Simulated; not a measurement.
MoS$_{2}$: computed properties

Method: DFT PBE+D3(BJ), scalar-relativistic, plane waves, PAW.

Plane waves to 420 eV, a k mesh through Γ of 18×18×18 on the computed 3-atom cell and Gaussian smearing (0.10 eV); no spin polarisation.

The structure is relaxed at this level of theory with its symmetry kept. This form isn't the usual stable structure of the compound.

```xyz
3
Lattice="1.5667 0.9046 5.9589 -1.5667 0.9046 5.9589 0.0000 -1.8091 5.9589" Properties=species:S:1:pos:R:3 pbc="T T T"
Mo    0.0000    0.0000    0.0000
S     0.0000    0.0000   13.5207
S     0.0000    0.0000    4.3560
```

Q: Density of states at the Fermi level?

A: 0.90 states/eV per cell.

Q: Löwdin character within 0.5 eV of the Fermi level?

A: Mo 4d 50 %, S 3p 46 %.

Q: Bader charges (e)?

A: Mo (1 in the cell) 1.26, S (2 in the cell) -0.63.

A ferromagnetic start lost its moments in a first run, so spin was left out; other magnetic orders weren't tried.

A run of the PBE+D3(BJ) single point behind this (3 atoms in its input) took 2.2 min of wall time on one thread of Intel Xeon Platinum 8259CL (Skylake/Cascade Lake). The host was shared, and the program was a development build.
